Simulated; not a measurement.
# InS: the cell at several levels of theory

An exercise on one series of results from a longer session: the logs are not shown, and one member is left open.

The runs shown are made with an electronic-structure code. PAW datasets, plane waves, zero pressure. Computed at 0 K without zero-point motion; spin polarisation is off.

## The cell

It is orthorhombic, Pnnm (No. 58); conventional cell a = 4.443 Å, b = 10.642 Å, c = 3.940 Å, 23.29 Å³ an atom. In has 3 S at 2.56–2.58 Å and 1 In at 2.80 Å; S has 3 In at 2.56–2.58 Å.

As a file:

```
In S
1.0
     4.44300    0.00000    0.00000
     0.00000   10.64200    0.00000
     0.00000    0.00000    3.94000
In S
4 4
Cartesian
  0.5554 1.2877 0.0000
  3.8876 9.3543 0.0000
  2.7769 4.0333 1.9700
  1.6661 6.6087 1.9700
  4.4208 3.7779 0.0000
  0.0222 6.8641 0.0000
  2.1993 1.5431 1.9700
  2.2437 9.0989 1.9700
```

Set-up of the first run:

Contents of input.yaml:

```yaml
crystal:
  lattice:
    - [4.443, 0.0, 0.0]
    - [0.0, 10.642, 0.0]
    - [0.0, 0.0, 3.94]
  atoms:
    - { symbol: In, position: [0.125, 0.121, 0.0] }
    - { symbol: In, position: [0.875, 0.879, 0.0] }
    - { symbol: In, position: [0.625, 0.379, 0.5] }
    - { symbol: In, position: [0.375, 0.621, 0.5] }
    - { symbol: S, position: [0.995, 0.355, 0.0] }
    - { symbol: S, position: [0.005, 0.645, 0.0] }
    - { symbol: S, position: [0.495, 0.145, 0.5] }
    - { symbol: S, position: [0.505, 0.855, 0.5] }
kpoints:
  mp_grid: { grid: [6, 2, 6] }
hamiltonian:
  xc: pbe
scf:
  occupations: { method: fermi_dirac, width: 0.02 }
relax:
  f_tol: 0.005
  cell: {}
```

The run is started by

```console
$ dft run input.yaml --threads 4 --pin off --max-ram 7372MiB --backend cpu --events-out ev --progress --plain --runs-dir out
```

Among the steps run: Relaxing with PBE; Relaxation with r2SCAN; Relaxation with PBEsol; Relaxing with LDA.

One table of the session follows, with a row left open; its other results are not shown here.

| level | a (Å) | b (Å) | c (Å) | volume (Å³/atom) |
| --- | --- | --- | --- | --- |
| PBE | 4.851 | 10.716 | 4.003 | 26.012 |
| r2SCAN | 4.698 | 10.671 | 3.964 | 24.842 |
| PBEsol | 4.363 | 10.700 | 3.950 | 23.051 |
| LDA | ? | ? | ? | ? |

**Question.** Estimate the row for LDA.

The run gave: a (Å): 4.251; b (Å): 10.626; c (Å): 3.919; volume (Å³/atom): 22.128. In the column «a (Å)» it is the lowest.

What this shows: From the start to the first minimum the volume moved by +11.7 %. LDA gives the smallest cell and PBE the largest; they differ by 17.6 % in volume, a mean of 5.5 % in length.

Wall times with 8 atoms in the input: PBE relaxation, 29 s; LDA relaxation, 29 s; PBEsol relaxation, 33 s; r2SCAN relaxation, 55 s. They ran on 4 threads of Intel Xeon Platinum 8488C (Sapphire Rapids). This isn't a like-for-like benchmark. The hosts were shared, and the program was a development build.
